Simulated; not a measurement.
# HfSiSe: one run, from forces to fields

One self-consistent run on HfSiSe (a database entry, slightly rescaled), nothing relaxed, to see its forces and stress, its levels, and how its atoms share the electrons.

All numbers below are computed with an electronic-structure code (DFT, PBE, no spin polarisation, plane waves, PAW).

### Step 1. The system as given

The structure is tetragonal, space group P4/nmm (No. 129). The conventional cell has a = 3.605 Å, b = 3.605 Å, c = 8.263 Å, α = 90.00°, β = 90.00°, γ = 90.00°. Hf (site symmetry 4mm) is surrounded by 5 Se at 2.75 to 2.94 Å and 4 Si at 2.80 Å. Si (site symmetry -4m2) has 4 Si at 2.55 Å and 4 Hf at 2.80 Å as nearest neighbours. Around Se (site symmetry 4mm) lie 5 Hf at 2.75 to 2.94 Å.

In its conventional cell, by symmetry (the run takes the cell typed in the input):

```cif
data_structure
_symmetry_space_group_name_H-M 'P4/nmm:1'
_symmetry_Int_Tables_number 129
_cell_length_a 3.6050
_cell_length_b 3.6050
_cell_length_c 8.2628
_cell_angle_alpha 90.000
_cell_angle_beta 90.000
_cell_angle_gamma 90.000
_cell_volume 107.39
loop_
_atom_site_label
_atom_site_type_symbol
_atom_site_symmetry_multiplicity
_atom_site_Wyckoff_symbol
_atom_site_fract_x
_atom_site_fract_y
_atom_site_fract_z
_atom_site_occupancy
Hf1 Hf 2 c 0.00000 0.50000 0.25900 1
Si1 Si 2 a 0.00000 0.00000 0.00000 1
Se1 Se 2 c 0.00000 0.50000 0.61500 1
```

It is a restart: the density comes from an earlier run on this cell.

### Step 2. The run

Input file input.yaml:

```yaml
crystal:
  lattice:
    - [3.605049, 0.0, 0.0]
    - [0.0, 3.605049, 0.0]
    - [0.0, 0.0, 8.262813]
  atoms:
    - { symbol: Hf, position: [0.0, 0.5, 0.259] }
    - { symbol: Hf, position: [0.5, 0.0, 0.741] }
    - { symbol: Si, position: [0.0, 0.0, 0.0] }
    - { symbol: Si, position: [0.5, 0.5, 0.0] }
    - { symbol: Se, position: [0.0, 0.5, 0.615] }
    - { symbol: Se, position: [0.5, 0.0, 0.385] }
  symmetry: { tolerance: 0.0003 }
kpoints:
  mp_grid: { grid: [9, 9, 4], shift: [0, 0, 0] }
  band_path:
    path:
      - [0.0, 0.0, 0.0]
      - [0.0, 0.5, 0.0]
      - [0.5, 0.5, 0.0]
      - [0.0, 0.0, 0.0]
      - [0.0, 0.0, 0.5]
      - [0.0, 0.5, 0.5]
      - [0.5, 0.5, 0.5]
      - [0.0, 0.0, 0.5]
      - [0.0, 0.5, 0.0]
      - [0.0, 0.5, 0.5]
      - [0.5, 0.5, 0.0]
    npoints: 6
magnetization:
  spin_polarized: false
scf:
  occupations: { method: fermi_dirac }
  lower_state_search: "off"
  max_iter: 200
hamiltonian:
  pseudopotentials: { kind: paw }
  xc: pbe
basis:
  ecutwfc: 420
  fft_grid_basis: typed
output:
  forces: true
  stress: true
  eigenvalues: true
  bader: true
  populations: true
  elf: true
  write_potential: true
  volumetric_format: npy
  dos:
    e_range: [-12, 8]
    de: 0.05
    projected: { site_lists: { Hf: [Hf], Se: [Se], Si: [Si] } }
checkpoint:
  read: saved_state
```

The log of the run:

```text
Warning: checkpoint.read: basis.xc_grid differs: saved 1, current 2 (points along each axis for each point of the dense box; where the key is left out runs that use forces, runs that use the stress, dielectric runs by a finite field, finite-displacement phonons, runs of phonons.displacement_patterns under a GGA or a meta-GGA, phonons by method: dfpt, dielectric runs by the response, runs on support functions, runs on PAW files under a meta-GGA or a hybrid on one, runs at kind: all_electron or under a hybrid on a GGA, runs under a text's formulas of a gradient, and runs on PAW files that evaluate rPW86 or Becke's exchange or LYP's correlation can take a finer level, which can go by the root key accuracy; a number is taken as typed: the saved number, typed, holds this deck to the state's level, where the deck is accepted there); the SCF iterates at this deck's level from the saved density; a trajectory continued from that state goes on on another energy surface; basis.xc_grid: 1, typed and accepted, keeps it on the saved one
Warning: RAYON_NUM_THREADS=1 ignored (pool sized by the plan → 1); use --threads N
Engine: dft, aarch64-unknown-linux-gnu
Pseudopotentials: kind: paw
Pseudopotential: Hf, paw, valence charge 26, recommended cutoff 420 eV (normal), Hf.paw
Pseudopotential: Si, paw, valence charge 4, recommended cutoff 420 eV (normal), Si.paw
Pseudopotential: Se, paw, valence charge 16, recommended cutoff 420 eV (normal), Se.paw
Functional definition: PBE
  parameter kappa = 0.804
  parameter beta = 0.06672455060314922
  exchange = pbe_x(kappa = kappa, mu = beta*pi^2/3)
  correlation = pbe_c(beta = beta)
Crystal: 6 atoms, lattice volume = 107.387 Å³
Basis set: ecut = 420 eV, 2099 PW (Γ), exchange–correlation on 50×50×120 points (8 copies of the dense FFT grid, shifted against one another)
Bands: 56, of which v1, the nominal top of the filled ones, is band 46 counted from 1 (45 counted from 0)
Symmetry: 16 space group operations
Space group: P4/nmm (ITA 129), of the structure as read, at distance tolerance 1.4e-3 Å
k-points: 45 of 324
Non-local potential: Hf, projectors of the file, l = 0: 3, l = 1: 2, l = 2: 2, l = 3: 3
Non-local potential: Si, projectors of the file, l = 0: 2, l = 1: 2, l = 2: 2
Non-local potential: Se, projectors of the file, l = 0: 2, l = 1: 2, l = 2: 3, l = 3: 1
PAW form: soft (Blöchl's): semilocal exchange-correlation on the pseudo side does not see the compensation charge
PAW one-centre angular grid: Hf, 590 points (default); XC on 64 Gauss nodes
PAW one-centre angular grid: Si, 110 points (default); XC on 64 Gauss nodes
PAW one-centre angular grid: Se, 590 points (default); XC on 64 Gauss nodes
Initial density: read from a saved state, or passed on in memory by an earlier SCF of this step, an earlier step, the calling program or the single point that the run made first
Initial wavefunctions: pseudopotential atomic-orbital guess
Functional: x = pbe(κ = 0.804, μ = 0.2195149727645171), c = pbe(β = 0.06672455060314922)
iter 1 solved again at ethr=3.69e-6 eV; its pass at ethr=3.10e-3 eV (dr2=3.40e-3 eV) is discarded
SCF iter   1: F=—  HF=-43658.400476 eV  |F-HF|=—  |Δ(HF+E_count)|=         —  Δρ=1.30e-3  dr2=4.81e-3  ethr=3.69e-6  ⟨swp⟩=2.3  Hψ=12551  notcnv=0
eigensolver tolerance schedule calibrated: the retry pair's looser diagonalisation under-reported the residual by θ = 0.29 (0.10/decade); ethr = c·dr2/N_el runs at the constant in force after the calibration composes with the one it found (an armed cap, an earlier calibration), c = 9.9e-2
preconditioner: auto → Kerker (q_TF=auto, 2.659 Å⁻¹)  [metal: Δε(μ)=0.132 eV  Ē_g=12.053 eV  σ=0.100 eV  W_gap=0.30  n_scr=38 (ndim 8)  ℏωp=26.8 eV  f_vac=0.000  D(μ)=0.90/eV (n_scr^D=2)]
SCF iter   2: F=—  HF=-43658.400705 eV  |F-HF|=—  |Δ(HF+E_count)|=   2.29e-4  Δρ=7.76e-4  dr2=2.21e-3  ethr=3.69e-6  ⟨swp⟩=1.5  Hψ=2547  notcnv=0
SCF iter   3: F=—  HF=-43658.400767 eV  |F-HF|=—  |Δ(HF+E_count)|=   6.26e-5  Δρ=2.57e-4  dr2=2.88e-4  ethr=2.38e-6  ⟨swp⟩=2.0  Hψ=3679  notcnv=0
SCF iter   4: F=—  HF=-43658.400609 eV  |F-HF|=—  |Δ(HF+E_count)|=   1.59e-4  Δρ=1.65e-4  dr2=6.52e-5  ethr=3.11e-7  ⟨swp⟩=2.0  Hψ=4368  notcnv=0
SCF iter   5: F=—  HF=-43658.400589 eV  |F-HF|=—  |Δ(HF+E_count)|=   1.95e-5  Δρ=5.43e-5  dr2=6.97e-6  ethr=7.04e-8  ⟨swp⟩=2.0  Hψ=2831  notcnv=0
SCF iter   6: F=—  HF=-43658.400588 eV  |F-HF|=—  |Δ(HF+E_count)|=   9.49e-7  Δρ=2.42e-5  dr2=1.89e-6  ethr=7.52e-9  ⟨swp⟩=2.0  Hψ=4459  notcnv=0
SCF iter   7: F=—  HF=-43658.400588 eV  |F-HF|=—  |Δ(HF+E_count)|=   3.45e-7  Δρ=8.80e-6  dr2=1.59e-7  ethr=2.04e-9  ⟨swp⟩=2.0  Hψ=4495  notcnv=0
SCF iter   8: F=-43658.400588 eV  HF=-43658.400588 eV  |F-HF|=1.09e-8  |Δ(HF+E_count)|=   2.09e-8  Δρ=3.32e-6  dr2=2.31e-8  ethr=1.08e-10  ⟨swp⟩=9.0  Hψ=17239  notcnv=0
SCF 1 converged in 8 iterations: F = -43658.400588 eV  dr2 = 2.31e-8
NSCF: frozen V_eff on 61 k-points
SCF converged after 8 iterations
Free energy (F): -43658.400588 eV
Harris-Foulkes:  -43658.400588 eV  (|F-HF|=1.09e-8)
Internal energy: -43658.367818 eV  (E = F + TS)
E sigma→0 (E₀):  -43658.384203 eV
Entropy (-TS):   -0.032769 eV (-5.462 meV/atom)
Fermi energy:    15.975945 eV
--- Per-component energies (eV) ---
  E_band       = -640.456989
  E_kinetic    = 1170.059915
  E_local      = -17595.949458  (includes V_loc(G=0)·N_el)
  E_nonlocal   = -3630.161210
  E_hartree    = 8479.012392
  E_xc         = -922.956796
  E_vxc        = -828.342317  (∫ρ·V_xc dr)
  E_paw        = -18700.360629  (= ΣΔE_a)
  E_vpaw       = 3285.914151  (= ΣTr[D̂ρ^β])
  E_aug_tail   = -0.001240  (compensation charges beyond the density's cutoff)
  E_ewald      = -12458.010793
  E_smearing   = -0.032769  (= −TS)
  E_closure    = 0.000000  (closes the sum)
  Σ components = -43658.400588   (vs F -43658.400588, Δ=0.00e0)
--- Forces (eV/Å), atoms counted from 1 ---
  atom   1  Hf     0.00000000     0.00000000    -0.33565925
  atom   2  Hf     0.00000000     0.00000000     0.33565925
  atom   3  Si     0.00000000     0.00000000    -0.00000000
  atom   4  Si     0.00000000     0.00000000    -0.00000000
  atom   5  Se     0.00000000     0.00000000     0.35176579
  atom   6  Se     0.00000000     0.00000000    -0.35176579
  max |Σ_I F_I| component: 0.00e0 eV/Å
--- Stress (GPa, compression-positive) ---
        2.041576       0.000000       0.000000
        0.000000       2.041576       0.000000
        0.000000       0.000000       1.216164
  P = ⅓ Tr σ = 1.7664 GPa (17.664 kbar)
--- Band table (eV; the first three rows and the last of 45) ---
  k-point 0: bands = ["-46.6420", "-46.6418", "-32.4631", "-32.4597", "-32.4554", "-32.4535", "-32.4493", "-32.4493", "-32.4461", "-32.4455", "-32.4455", "-32.4438", "-15.3378", "-15.3138", "-15.2894", "-15.2894", "-15.2871", "-15.2871", "0.4080", "2.1983", "3.3649", "3.3649", "3.3652", "3.3652", "3.3807", "3.3833", "3.3843", "3.3888", "3.3898", "3.3916", "3.3916", "3.3951", "3.3951", "3.4210", "4.3128", "10.1351", "10.3880", "12.0997", "12.0997", "12.7143", "13.3983", "13.3983", "13.8455", "14.3245", "14.3245", "14.8727", "15.7304", "16.7923", "17.5385", "17.5385", "17.7906", "18.0243", "18.4100", "19.9644", "20.7562", "20.7562"]
  k-point 1: bands = ["-46.6420", "-46.6419", "-32.4631", "-32.4597", "-32.4554", "-32.4535", "-32.4493", "-32.4493", "-32.4461", "-32.4455", "-32.4455", "-32.4438", "-15.3347", "-15.3169", "-15.2892", "-15.2892", "-15.2874", "-15.2874", "0.4308", "2.1387", "3.3650", "3.3650", "3.3651", "3.3651", "3.3810", "3.3829", "3.3839", "3.3890", "3.3896", "3.3921", "3.3921", "3.3945", "3.3945", "3.4149", "4.3714", "9.5577", "11.3196", "12.1228", "12.1228", "12.7587", "13.3216", "13.3216", "13.7374", "14.0707", "14.3725", "14.3725", "16.0538", "17.0150", "17.6380", "17.6380", "17.8227", "17.9878", "18.3440", "19.6666", "20.4920", "20.4920"]
  k-point 2: bands = ["-46.6419", "-46.6419", "-32.4631", "-32.4597", "-32.4554", "-32.4535", "-32.4493", "-32.4493", "-32.4461", "-32.4455", "-32.4455", "-32.4438", "-15.3297", "-15.3220", "-15.2888", "-15.2888", "-15.2877", "-15.2877", "0.4548", "2.0796", "3.3650", "3.3650", "3.3651", "3.3651", "3.3816", "3.3823", "3.3834", "3.3892", "3.3894", "3.3933", "3.3933", "3.3934", "3.3934", "3.4099", "4.4276", "9.3115", "12.1478", "12.1478", "12.5668", "12.7223", "12.8117", "13.2489", "13.2489", "13.6261", "14.4143", "14.4143", "16.6532", "17.2695", "17.5351", "17.7502", "17.7502", "17.9022", "17.9040", "20.0474", "20.0640", "20.2387"]
  k-point 44: bands = ["-46.6351", "-46.6351", "-32.4620", "-32.4619", "-32.4525", "-32.4524", "-32.4500", "-32.4499", "-32.4455", "-32.4454", "-32.4442", "-32.4441", "-15.4021", "-15.4014", "-15.4009", "-15.4002", "-15.2926", "-15.2924", "2.1875", "2.2570", "3.3698", "3.3698", "3.3700", "3.3701", "3.3828", "3.3829", "3.3854", "3.3857", "3.3890", "3.3895", "3.3980", "3.3980", "3.4351", "3.4418", "8.0656", "8.7323", "9.2334", "9.4486", "10.0153", "10.3513", "11.9345", "12.1279", "12.3072", "12.4272", "13.5525", "13.7742", "16.9000", "16.9168", "18.9361", "19.2542", "19.3710", "19.5774", "20.0200", "20.1632", "21.0540", "21.3947"]
--- Löwdin populations: 6 sites ---
  site symbol       q [e]
     0     Hf     25.6212
     1     Hf     25.6212
     2     Si      4.0882
     3     Si      4.0882
     4     Se     16.1497
     5     Se     16.1497
  spilling = 0.003062 (of n_electrons = 92.000000)
--- Bader charges: 6 sites ---
  site symbol  charge [e]  shift [e]
     0     Hf      1.6411     0.0005
     1     Hf      1.6411     0.0005
     2     Si     -0.6162     0.0000
     3     Si     -0.6162     0.0000
     4     Se     -1.0249     0.0005
     5     Se     -1.0249     0.0005
  estimated error of the sums over rays = 6.3e-4 e
```

It took 80 s on 1 thread of an Arm CPU, shared host; peak memory 0.54 GiB.

### Step 3. How far from equilibrium

The largest forces, with each atom's nearest neighbour:

```
atom  force (eV/Å)  nearest  distance (Å)             direction
 Se5         0.352      Hf2          2.75  (others are as near)
 Se6         0.352      Hf1          2.75  (others are as near)
 Hf1         0.336      Se6          2.75  (others are as near)
 Hf2         0.336      Se5          2.75  (others are as near)
```

Principal stresses (compression positive): 1.22, 2.04, 2.04 GPa; their mean, the pressure, is 1.77 GPa.

### Step 4. Bands along the path

Levels near the Fermi level at the path's corners (eV):

```
point  band 45  band 46  band 47  band 48  band 49  band 50
    Γ    -1.65    -1.10    -0.25     0.82     1.56     1.56
    X    -0.67    -0.67     0.68     0.68     2.31     2.31
    M    -2.23    -2.23     3.02     3.02     3.31     3.31
    Γ    -1.65    -1.10    -0.25     0.82     1.56     1.56
    Z    -1.56    -1.56     0.68     1.29     1.56     1.77
    R    -0.42    -0.42     0.75     0.75     1.89     1.89
    A    -2.22    -2.22     0.75     0.75     3.49     3.49
    Z    -1.56    -1.56     0.68     1.29     1.56     1.77
    X    -0.67    -0.67     0.68     0.68     2.31     2.31
    R    -0.42    -0.42     0.75     0.75     1.89     1.89
    M    -2.23    -2.23     3.02     3.02     3.31     3.31
```

The same bands between the corners:

```
distance (1/Å)  band 47  band 48
          0.00    -0.25     0.82
          0.29     0.56     0.93
          0.58     0.57     1.05
          0.87     0.68     0.68
          1.16     1.79     1.79
          1.45     2.32     2.32
          1.74     3.02     3.02
          2.15     1.71     1.88
          2.56     0.46     0.86
          2.98    -0.25     0.82
          3.10    -0.10     0.93
          3.23     0.31     1.16
          3.36     0.68     1.29
          3.65     0.16     1.02
          3.94     0.21     0.66
          4.23     0.75     0.75
          4.52     0.98     0.98
          4.81     1.20     1.20
          5.10     0.75     0.75
          5.51     1.35     1.42
          5.92     0.16     1.21
          6.33     0.68     1.29
          6.65     0.27     1.02
          6.96     0.60     0.93
          7.28     0.68     0.68
          7.41     0.68     0.68
          7.54     0.72     0.72
          7.66     0.75     0.75
          7.98     1.20     1.20
          8.30     2.10     2.10
          8.61     3.02     3.02
```

### Step 5. Density of states

Counts of states in windows (eV from the Fermi level; tetrahedra), total and projected:

```
from    to  total  Hf d  Se p  Si s  Si p
-8.0  -7.0   0.82  0.14  0.05  0.38  0.21
-7.0  -6.0   3.17  0.51  1.78  0.22  0.35
-6.0  -5.0   2.04  0.34  0.93  0.18  0.41
-5.0  -4.0   3.07  0.61  1.52  0.15  0.55
-4.0  -3.0   4.72  1.13  2.49  0.09  0.83
-3.0  -2.0   3.94  1.29  1.01  0.08  1.41
-2.0  -1.0   2.87  1.13  0.65  0.05  0.92
-1.0   0.0   1.01  0.47  0.16  0.04  0.28
 0.0   1.0   1.35  0.86  0.15  0.03  0.18
 1.0   2.0   3.67  2.33  0.31  0.15  0.32
 2.0   3.0   5.83  3.44  0.45  0.37  0.57
```

### Step 6. Charges

Gathered by element (positive charge: electrons given up): Löwdin charges also hold the electrons that the projection spills.

```
element  atoms  Bader charge (e)  Bader volume (Å³)  Löwdin charge (e)
     Hf      2             +1.64               13.6              +0.38
     Si      2             -0.62               17.8              -0.09
     Se      2             -1.02               22.3              -0.15
```

Löwdin charges rest on a small set of atomic orbitals that misses 0.3 % of the electrons, so they need not add up to the cell's charge and can differ from Bader's even in sign.

### Step 7. Fields in real space

Maps in the plane spanned by b and c at height 0.000 along a (axes of the input's cell), one cell: b runs left to right (11 points from zero), c bottom to top (25 points), 90° apart. These are the smooth PAW fields, not the true ones near the nuclei.

Valence density. Ten steps from '0' (0.05 e/Å³) to '9' (30.70 e/Å³), finer at the low end (step k begins (100^(k/10) - 1)/99 of the way up):
```
01110000111
11100000011
11100000011
11000000001
00000000000
00001111000
00012222100
00123553210
00126996210
00126996210
00124664210
00012332100
00001111000
00000110000
00000110000
00012442100
00025775200
00147997410
00147997410
00125775210
11112442111
11111111111
11111001111
01111001111
00110000110
```

ELF. Ten even steps from '0' (0.03) to '9' (0.86):
```
32453113542
77741001477
99731001379
98520000258
55311111135
33345555433
23578888753
24798668974
14897227984
13786116873
01688668861
00379999730
00148998410
00013553100
11000110001
11003553001
21038998301
21069999601
31169999611
54138998314
98423553248
99841001489
78974114798
33775225773
62464224642
```

Atoms within 0.2 Å of the plane, in fractions of b and c: Hf at (0.50, 0.26), Si at (0.00, 0.00), Se at (0.50, 0.61).

At the density minimum on some short contacts:

```
contact  length (Å)  minimum at (fraction)  density (e/Å³)   ELF
Si3–Si4       2.549             none clear               –     –
Hf1–Se6       2.754                   0.47           0.325  0.28
Hf1–Si3       2.798             none clear               –     –
Se5–Se6       3.180                   0.50           0.161  0.15
```

### Step 8. Summary of results

| quantity | value |
| --- | --- |
| largest force | 0.352 eV/Å on Se |
| pressure | 1.8 GPa |
| formation energy (elements from separate runs) | -0.98 eV/atom |
| character | metal |
| density of states, mean within 0.25 eV of the Fermi level | 0.42 per eV per cell |
| Bader charges | Hf +1.64, Si -0.62, Se -1.02 e |

What this shows: Bands cross the Fermi level: a metal; within 0.25 eV of the Fermi level the density of states averages 0.42 per eV per cell, mostly Hf d (64 %) and Si p (14 %), but it varies sharply: 0.14 at the Fermi level itself, on this mesh. At 1.8 GPa the cell is compressed and would expand. Set against separate runs on the elements (Hf hcp, Si diamond, Se trigonal (grey) selenium), it forms at -0.98 eV per atom, which says nothing yet of rival compounds. Se feels the largest force, 0.35 eV/Å, so the positions are not relaxed.
